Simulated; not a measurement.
# CSO (R3m): settings compared, part 2 of 2

Earlier steps stand in the parts before.

### 3 Elastic constants, r2SCAN+rVV10

The input, input.yaml:

```yaml
crystal:
  lattice:
    - [3.2939890256, 1.9017854506, 2.0235195782]
    - [-3.2939890256, 1.9017854506, 2.0235195782]
    - [0.0, -3.8035709013, 2.0235195782]
  atoms:
    - { symbol: S, position: [0.541004, 0.541004, 0.541004] }
    - { symbol: O, position: [0.991493, 0.991493, 0.991493] }
    - { symbol: C, position: [0.797703, 0.797703, 0.797703] }
hamiltonian:
  xc: r2scan
  pseudopotentials: { kind: paw, partial_waves: polarizable }
  dispersion: rvv10
kpoints:
  mp_grid: { grid: [6, 6, 6] }
scf:
  occupations: { method: gaussian, width: 0.005 }
  eigensolver: { kind: davidson }
output:
  forces: true
  stress: true
elastic:
  mode: relaxed_ion
  stencil: two_point
basis:
  precision: f64
```

Potentials or basis: built-in PAW polarizable.

On the command line:

```bash
dft run input.yaml --threads 2 --pin off --max-ram 5120MiB --backend cpu --events-out ev --progress --plain --runs-dir out
```

Output:

```text
Warning: RAYON_NUM_THREADS=2 ignored (pool sized by the plan → 2); use --threads N
Engine: dft, aarch64-unknown-linux-gnu
Pseudopotentials: kind: paw
Pseudopotential: S, paw, valence charge 6, recommended cutoff 500 eV (meta_gga), S.paw
Pseudopotential: O, paw, valence charge 6, recommended cutoff 500 eV (meta_gga), O.paw
Pseudopotential: C, paw, valence charge 4, recommended cutoff 500 eV (meta_gga), C.paw
Functional definition: r2SCAN+rVV10
  parameter k0 = 0.174
  parameter k1 = 0.065
  parameter a1 = 4.9479
  exchange = r2scan_x(k0 = k0, k1 = k1, a1 = a1)
  correlation = r2scan_c + rvv10(11.95, 0.0093)
Crystal: 3 atoms, lattice volume = 76.058 Å³
Basis set: ecut = 500 eV, 1927 PW (Γ), exchange–correlation on 144×144×144 points (64 copies of the dense FFT grid, shifted against one another)
Bands: 12, of which v1, the nominal top of the filled ones, is band 8 counted from 1 (7 counted from 0)
Symmetry: 6 space group operations
Space group: R3m (ITA 160), of the structure as read, at distance tolerance 4.2e-5 Å
k-points: 32 of 216 (time reversal used)
Non-local potential: S, projectors of the file, l = 0: 2, l = 1: 2, l = 2: 2
Non-local potential: O, projectors of the file, l = 0: 2, l = 1: 2, l = 2: 1
Non-local potential: C, projectors of the file, l = 0: 2, l = 1: 2, l = 2: 1
PAW form: soft (Blöchl's): semilocal exchange-correlation on the pseudo side does not see the compensation charge
rVV10 density: all electrons in the spheres
PAW frozen core: S, regenerated for the run's functional (the file was generated under x = pbe(κ = 0.804, μ = 0.2195149727645171), c = pbe(β = 0.06672455060314922))
PAW frozen core: O, regenerated for the run's functional (the file was generated under x = pbe(κ = 0.804, μ = 0.2195149727645171), c = pbe(β = 0.06672455060314922))
PAW frozen core: C, regenerated for the run's functional (the file was generated under x = pbe(κ = 0.804, μ = 0.2195149727645171), c = pbe(β = 0.06672455060314922))
PAW one-centre angular grid: S, 302 points (default); XC on 160 Gauss nodes
PAW one-centre angular grid: O, 302 points (default); XC on 160 Gauss nodes
[... 742 lines left out ...]
  atom   3  C      0.00000000     0.00000000    -0.00000516
  max |Σ_I F_I| component: 1.31e-5 eV/Å
--- Stress (GPa, compression-positive) ---
       -0.711040       0.000000       0.000000
        0.000000      -0.711040      -0.000000
        0.000000      -0.000000      -0.709905
  P = ⅓ Tr σ = -0.7107 GPa (-7.107 kbar)
--- Band table (eV; the first three rows and the last of 32) ---
  k-point 0: bands = ["-24.6488", "-16.1104", "-8.9171", "-6.5125", "-6.5125", "-6.3470", "-2.1974", "-2.1974", "3.3795", "3.3795", "4.0802", "7.0593"]
  k-point 1: bands = ["-24.6468", "-16.1081", "-8.8415", "-6.6148", "-6.5158", "-6.4229", "-2.2803", "-2.1637", "3.4127", "3.4790", "4.5551", "7.0330"]
  k-point 2: bands = ["-24.6430", "-16.1034", "-8.6628", "-6.8803", "-6.5345", "-6.5223", "-2.4347", "-2.0952", "3.4786", "3.7843", "5.6088", "6.9869"]
  k-point 31: bands = ["-24.6300", "-16.0291", "-8.6316", "-6.8336", "-6.8336", "-6.7786", "-2.5662", "-2.5662", "4.1629", "4.1629", "6.0123", "8.0196"]
--- Elastic constants: 3 strain directions × 2 members + reference (group order 6) ---
  dense FFT box of the reference and of every strained cell: 36×36×36
  strains applied: 11, 33, 23; error gains: componentwise 1.00 (the most a stress slope's error grows in a printed constant), spectral 1.41 (1 for all six strains in a standard setting)
  reference relaxed by the batch: 6 steps; max|allowed force component| 1.57e0 eV/Å at the deck's positions, 7.07e-7 at the last accepted step, 5.14e-7 by the solve of record
  largest displacement 1.1e-2 Å; the constants are those of the deck's cell at these positions:
  atoms:
    - { symbol: S, position: [0.5417935511145293, 0.5417935511145293, 0.5417935511145293] }
    - { symbol: O, position: [0.98968150404906, 0.98968150404906, 0.9896815040490601] }
    - { symbol: C, position: [0.798724944836411, 0.798724944836411, 0.798724944836411] }
  C = ∂σ_k/∂η_j (tension-positive GPa; Voigt order 11 22 33 23 13 12):
         1.678     -0.257     -1.331     -0.154      0.000      0.000
        -0.257      1.678     -1.331      0.154      0.000      0.000
        -1.309     -1.309      8.603     -0.000      0.000      0.000
        -0.152      0.152     -0.000      0.902      0.000      0.000
        -0.000      0.000     -0.000     -0.000      0.902     -0.152
         0.000     -0.000      0.000      0.000     -0.154      0.967
  reference stress σ⁰ (GPa):      0.711      0.711      0.710      0.000     -0.000     -0.000
  C* (energy form; C + prestress term) asymmetry max|C*_kj − C*_jk| = 2.094e-2 GPa — a small one proves nothing (zero by symmetry where the batch's group is 432, −43m or m−3m); a large one is finite-difference/SCF noise where every solve meets its electron count
  moduli (Voigt/Reuss/Hill, GPa): K = 0.68/0.37/0.53   G = 1.54/1.03/1.29   E = 2.12   ν = -0.174
  mechanically stable: yes (min eigenvalue of sym C = 0.78 GPa)
  the stresses are not corrected for the forces that the relaxations left standing (`elastic.f_tol`)
  strain η (Voigt 11):  stress-route row diagonal C_11 = 1.68 GPa, energy-path curvature d²(F+E_count+ΔE)/dδ²/Ω₀ = 1.65 GPa
         δ    σ_11 (GPa)             F (eV)   n_scf  n_hpsi   n_pw
    -2.000e-3       0.7076       -1723.9136936       2    7916   1940   relax 3 steps, max|allowed force component| 2.51e-5 eV/Å
     2.000e-3       0.7144       -1723.9123454       2    7924   1954   relax 3 steps, max|allowed force component| 2.50e-5 eV/Å
  strain η (Voigt 33):  stress-route row diagonal C_33 = 8.60 GPa, energy-path curvature d²(F+E_count+ΔE)/dδ²/Ω₀ = 8.59 GPa
         δ    σ_33 (GPa)             F (eV)   n_scf  n_hpsi   n_pw
    -2.000e-3       0.6921       -1723.9136843       2    3761   1940   relax 6 steps, max|allowed force component| 3.68e-6 eV/Å
     2.000e-3       0.7265       -1723.9123399       2    3801   1956   relax 5 steps, max|allowed force component| 1.55e-5 eV/Å
  strain η (Voigt 23):  stress-route row diagonal C_44 = 0.90 GPa, energy-path curvature d²(F+E_count+ΔE)/dδ²/Ω₀ = 0.54 GPa
         δ    σ_23 (GPa)             F (eV)   n_scf  n_hpsi   n_pw
    -2.000e-3      -0.0018       -1723.9130189       2    7656   1944   relax 5 steps, max|allowed force component| 7.12e-6 eV/Å
     2.000e-3       0.0018       -1723.9130182       2    7845   1944   relax 5 steps, max|allowed force component| 7.64e-6 eV/Å
```

Wall time 8 min (2 threads of Arm Neoverse V1, shared host); peak memory 0.67 GiB.

What came out:

| Property | Result |
| --- | --- |
| Free energy | -1723.9130 eV |
| Pressure | -0.7 GPa |
| Band gap on the k mesh | 5.41 eV, indirect (least direct gap 5.55 eV) |
| Voigt bulk modulus | 1 GPa |

Levels at points of the mesh, in eV from the valence-band top:
```
              k point  band 5  band 6  band 7  band 8  band 9  band 10  band 11  band 12
   (0.00, 0.00, 0.00)   -4.45   -4.29   -0.14   -0.14    5.44     5.44     6.14     9.12
  (0.00, 0.00, -0.50)   -4.52   -4.47   -0.45    0.00    5.57     6.02     8.60     8.97
 (0.00, -0.50, -0.50)   -4.55   -4.36   -0.21   -0.15    5.46     5.81     7.61     9.36
(-0.50, -0.50, -0.50)   -4.77   -4.72   -0.51   -0.51    6.22     6.22     8.07    10.08
```

Elastic tensor in Voigt notation (GPa, in the Cartesian axes of the cell as first typed):
```
 2  0 -1  0  0  0
 0  2 -1  0  0  0
-1 -1  9  0  0  0
 0  0  0  1  0  0
 0  0  0  0  1  0
 0  0  0  0  0  1
```

Caveat: the PAW data sets come from PBE, with cores solved anew for the run's functional, which leaves a small shift of forces and pressure.

### 4 Band structure, revPBE (atoms moved at random, drawn with an rms of 0.05 Å)

The input, input.yaml:

```yaml
crystal:
  lattice:
    - [3.2939890256, 1.9017854506, 2.0235195782]
    - [-3.2939890256, 1.9017854506, 2.0235195782]
    - [0.0, -3.8035709013, 2.0235195782]
  atoms:
    - { symbol: S, position: [0.542049, 0.542042, 0.527763] }
    - { symbol: O, position: [0.994779, 0.982584, 0.976966] }
    - { symbol: C, position: [0.800043, 0.79461, 0.79793] }
hamiltonian:
  xc: revpbe
  pseudopotentials: { kind: nc, accuracy: standard }
kpoints:
  mp_grid: { grid: [5, 5, 5] }
  band_path:
    path:
      - [0.0, 0.0, 0.0]
      - [0.4276765184, -0.5723234816, 0.4276765184]
      - [0.5, -0.5, 0.5]
      - [0.3553530368, 0.3553530368, 0.3553530368]
      - [0.0, 0.0, 0.0]
      - [0.5, -0.5, 0.0]
      - [0.5723234816, -0.4276765184, -0.4276765184]
      - [0.6446469632, -0.3553530368, -0.3553530368]
      - [0.5, 0.0, 0.0]
      - [0.5, -0.5, 0.5]
    npoints: 14
scf:
  occupations: { method: gaussian, width: 0.15 }
  n_extra_bands: 7
  mixing: { preconditioner: local_kerker }
output:
  forces: true
  stress: true
  eigenvalues: true
  fatbands: true
```

Potentials or basis: PseudoDojo standard (PBE files).

On the command line:

```bash
dft run input.yaml --threads 2 --pin off --max-ram 5120MiB --backend cpu --events-out ev --progress --plain --runs-dir out
```

Run time: 41 s. Hardware: 2 threads of Arm Neoverse V1, shared host; peak memory 0.6 GiB.

The run converged. Its results:

```
Free energy             : -913.6193 eV
Pressure                : 2.7 GPa
Largest force           : 3.382 eV/Å
Band gap on the k mesh  : 4.90 eV, indirect (least direct gap 5.01 eV)
Band gap along the path : 4.87 eV, indirect (least direct gap 5.00 eV)
```

Forces on the atoms (eV/Å):
```
S   -0.004 -0.221  0.540
O    0.022 -0.141  2.822
C   -0.018  0.362 -3.362
```

Stress tensor (GPa, compression positive):
```
1.02 0.02 0.11
0.02 1.00 0.35
0.11 0.35 6.03
```

Levels at the corners of the path, in eV from the valence-band top:
```
point  band 6  band 7  band 8  band 9  band 10  band 11
    Γ   -4.27   -0.14   -0.12    4.88     5.04     5.90
    P   -4.54   -0.45   -0.42    5.52     5.55     7.23
    Z   -4.67   -0.53   -0.50    5.67     5.73     7.43
    Q   -4.38   -0.29   -0.27    5.26     5.27     7.02
    Γ   -4.27   -0.14   -0.12    4.88     5.04     5.90
    F   -4.34   -0.26   -0.17    4.98     5.33     7.00
   P1   -4.54   -0.45   -0.42    5.52     5.55     7.23
   Q1   -4.38   -0.29   -0.27    5.26     5.27     7.02
    L   -4.60   -0.44    0.00    5.05     5.49     8.10
    Z   -4.67   -0.53   -0.50    5.67     5.73     7.43
```

Caveat: the potentials were made for another functional, which shifts forces and pressure.

### 5 Overview

| task | level | potentials or basis | cell | k mesh | cutoff (eV) | smearing | atoms under strain | points for each segment of the path | other keys | gap on the mesh (eV) | pressure (GPa) | largest force (eV/Å) |
| --- | --- | --- | --- | --- | --- | --- | --- | --- | --- | --- | --- | --- |
| projected density of states | PBEsol+D3(BJ) | JTH PAW | volume scaled by 1.15 | 7 × 7 × 7 | 1380 | cold 0.05 eV | - | - | - | 4.53 | -7.6 | 5.28 |
| elastic constants | r2SCAN+rVV10 | built-in PAW polarizable | as given | 6 × 6 × 6 | 500 | gaussian 0.005 eV | relaxed | - | scf.occupations.method = gaussian; scf.occupations.width = 0.005; … | 5.41 | -0.7 | - |
| band structure | revPBE | PseudoDojo standard (PBE files) | atoms moved at random, drawn with an rms of 0.05 Å | 5 × 5 × 5 | 1143 | gaussian 0.15 eV | - | 14 | scf.mixing.preconditioner = local_kerker | 4.90 | 2.7 | 3.38 |

Alike in all rows: no spin polarisation.

Caveats: odd divisions of the mesh miss points on the zone boundary, where band edges often lie, so the gap on the mesh can be too wide (some runs); the PAW data sets come from PBE, with cores solved anew for the run's functional, which leaves a small shift of forces and pressure (some runs); the potentials were made for another functional, which shifts forces and pressure (some runs).

Total energies depend on the potentials used, so only differences within one code and one set of settings carry meaning.
